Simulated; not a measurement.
**Does relaxation matter for the field gradients of SbICl8?**

Start: an entry of the Crystallography Open Database (COD), taken as it stands.

Space group P4_1 (No. 76); a = 6.9800, c = 24.2000 Å.

```csv
site,Wyckoff,site symmetry,x,y,z
Sb,4a,1,0.2390,0.0010,0.0000
I,4a,1,0.7540,0.8480,0.1225
Cl9,4a,1,0.2630,0.7560,0.0650
Cl13,4a,1,0.4000,0.2140,0.0580
Cl17,4a,1,0.0760,0.5190,0.2040
Cl21,4a,1,0.1800,0.0570,0.1930
Cl25,4a,1,0.7810,0.5790,0.0660
Cl29,4a,1,0.7240,0.1820,0.1900
Cl33,4a,1,0.9420,0.1100,0.0400
Cl37,4a,1,0.5700,0.6880,0.1860
```

One atom of each set is listed.

All values are calculated (DFT, PBE, plane waves and PAW, scalar-relativistic, 420 eV cutoff, Γ-centred 4×4×2 k-points, Fermi–Dirac smearing 0.02 eV), not measured.

The largest force at the start is 1.8 eV/Å. Relaxing the ions at fixed cell moves them by 0.191 Å at most (atom 34, Cl) and 0.117 Å rms.

| site | moved (Å) | first shell before | first shell after | V_zz before (10²¹ V/m²) | η before |
| --- | --- | --- | --- | --- | --- |
| Sb | 0.091 | 6 Cl at 2.26–2.44 Å | 6 Cl at 2.36–2.55 Å | -7.89 | 0.45 |
| I | 0.021 | 2 Cl at 2.29–2.33 Å, angle 93°; also 1 Cl at 2.85 Å | 3 Cl at 2.37–2.76 Å; also 1 Cl at 2.81 Å | -173.5 | 0.12 |
| Cl9 | 0.105 | 1 Sb at 2.33 Å | 1 Sb at 2.36 Å | 25.2 | 0.08 |
| Cl13 | 0.076 | 1 Sb at 2.33 Å | 1 Sb at 2.38 Å | 26.7 | 0.04 |
| Cl17 | 0.115 | 1 Sb at 2.31 Å | 1 Sb at 2.36 Å | 26.0 | 0.09 |
| Cl21 | 0.178 | 1 Sb at 2.26 Å | 1 Sb at 2.37 Å | 26.2 | 0.06 |
| Cl25 | 0.092 | 1 I at 2.33 Å | 1 I at 2.37 Å | 37.1 | 0.18 |
| Cl29 | 0.099 | 1 Sb at 2.44 Å | 1 Sb at 2.55 Å, 1 I at 2.76 Å, angle 114° | 17.90 | 0.75 |
| Cl33 | 0.191 | 1 Sb at 2.41 Å | 1 Sb at 2.52 Å | 18.77 | 0.70 |
| Cl37 | 0.112 | 1 I at 2.29 Å | 1 I at 2.37 Å | 38.6 | 0.18 |

Task: What are V_zz and η after the relaxation?

Result: 

```json
{"site": "Sb", "V_zz after": "-6.68", "η after": "0.46", "change of V_zz": "+1.21"}
{"site": "I", "V_zz after": "-171.2", "η after": "0.08", "change of V_zz": "+2.29"}
{"site": "Cl9", "V_zz after": "27.4", "η after": "0.05", "change of V_zz": "+2.22"}
{"site": "Cl13", "V_zz after": "28.9", "η after": "0.04", "change of V_zz": "+2.23"}
{"site": "Cl17", "V_zz after": "28.1", "η after": "0.06", "change of V_zz": "+2.17"}
{"site": "Cl21", "V_zz after": "29.0", "η after": "0.06", "change of V_zz": "+2.85"}
{"site": "Cl25", "V_zz after": "35.6", "η after": "0.17", "change of V_zz": "-1.50"}
{"site": "Cl29", "V_zz after": "17.47", "η after": "0.90", "change of V_zz": "-0.43"}
{"site": "Cl33", "V_zz after": "18.85", "η after": "0.86", "change of V_zz": "+0.08"}
{"site": "Cl37", "V_zz after": "36.8", "η after": "0.16", "change of V_zz": "-1.80"}
```

The largest change of V_zz is on Cl21, from 26.2 to 29.0. The whole tensor moves most on I, by 14.09 along its most changed direction. In per cent, |V_zz| changes by -15 on Sb, -1 on I, -5 to +11 on Cl (all sites that start above 0.5). Where |V_zz| stays above 0.1, η moves most on Cl33, from 0.70 to 0.86.

Without spin–orbit coupling the gradients at and beside I can be off by some per cent, at some sites by more. With these PAW files V_zz is typically within 2 to 3 % of all-electron values, but misses above 10 % occur on Sb.

Time and hardware: of two timed runs behind this (inputs of 40 atoms), the shorter took 4 min of wall time and the longer 17 min, on one thread of Intel Xeon 6975P-C (Granite Rapids). Launch command: `dft run input.yaml --threads 1 --pin off --max-ram 3072MiB --backend cpu --events-out ev --progress --plain --runs-dir out`. The hosts were shared, so the times are rough. The program was a development build.
